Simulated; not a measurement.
**What a strained VO2 layer does to its nuclei**

Cell: a structure deposited in the COD, ions relaxed with PBE at fixed cell.

```
V O
1.0
     5.34887    0.00000    0.00000
     0.00000    4.51700    0.00000
    -2.29198    0.00000    4.86184
V O
4 8
Direct
  0.24696 0.00608 0.23199
  0.75304 0.50608 0.26801
  0.75304 0.99392 0.76801
  0.24696 0.49392 0.73199
  0.10191 0.79620 0.89703
  0.89809 0.29620 0.60297
  0.89809 0.20380 0.10297
  0.10191 0.70380 0.39703
  0.40103 0.30285 0.09658
  0.59897 0.80285 0.40342
  0.59897 0.69715 0.90342
  0.40103 0.19715 0.59658
```

Atom numbers follow the list; atoms alike are taken as one site, whose name carries the number of the first.

All values are calculated (DFT, PBE, plane waves and PAW, scalar-relativistic, collinear spin, 420 eV cutoff, Γ-centred 8×8×8 k-points, Fermi–Dirac smearing 0.05 eV), not measured. Start moments as typed (μB): 1 on each V, none on the rest.

The cell is stretched along z (the third Cartesian axis of the run's cell), x and y held, and the ions relax again each time.

| strain along z (%) | V: V along z (10²¹ V/m²) | O5: V along z (10²¹ V/m²) | O9: V along z (10²¹ V/m²) |
| --- | --- | --- | --- |
| -3 | ? | ? | ? |
| -2 | 0.34 | 0.02 | 0.05 |
| -1 | 0.15 | 0.28 | -0.08 |
| 0 | 0.19 | 0.36 | 0.02 |
| +1 | 0.21 | 0.45 | 0.10 |
| +2 | 0.34 | 0.48 | 0.21 |
| +3 | 0.51 | 0.51 | 0.30 |

(1) Estimate the row at -3 % from the others.

Answers

(1) V: 0.29; O5: -0.09; O9: -0.04. Worked for V: a straight line through the other 6 rows has a slope of 0.041 × 10²¹ V/m² per per cent of strain and gives 0.15 at -3 %, against 0.29 from the run; the rows don't lie on one smooth curve, and relaxations that stop at forces of about 0.02 eV/Å can cause such scatter. Worked for O5: a straight line through the other 6 rows has a slope of 0.090 × 10²¹ V/m² per per cent of strain and gives 0.04 at -3 %, against -0.09 from the run; the rows don't lie on one smooth curve, and relaxations that stop at forces of about 0.02 eV/Å can cause such scatter.

At this cell the principal stresses reach 5 GPa in size with PBE, which can matter for small gradients. The run finds no gap above 0.1 eV (a metal, or nearly one), so the gradients can move by 10 % or more with the k-mesh. Semilocal functionals can leave a metal where correlation in the d or f shell opens a gap in the real compound, and that would change the values at and beside V. All moments are parallel here, as the start or the cell imposes; many such compounds order antiparallel, where fields and spin densities carried over to other atoms largely cancel. The magnetic order is the one that the run reached from its start moments, not necessarily the measured one.

Timing: 7 timed runs behind this (inputs of 12 atoms) needed 2.5 to 5.3 min of wall time each (median 3.4 min), on 4 threads of AMD EPYC 7B13 (Zen 3). Launch command: `dft run input.yaml --threads 4 --pin off --max-ram 8192MiB --backend cpu --events-out ev --progress --plain --runs-dir out`. The hosts were shared, so the times are rough. The program was a development build.
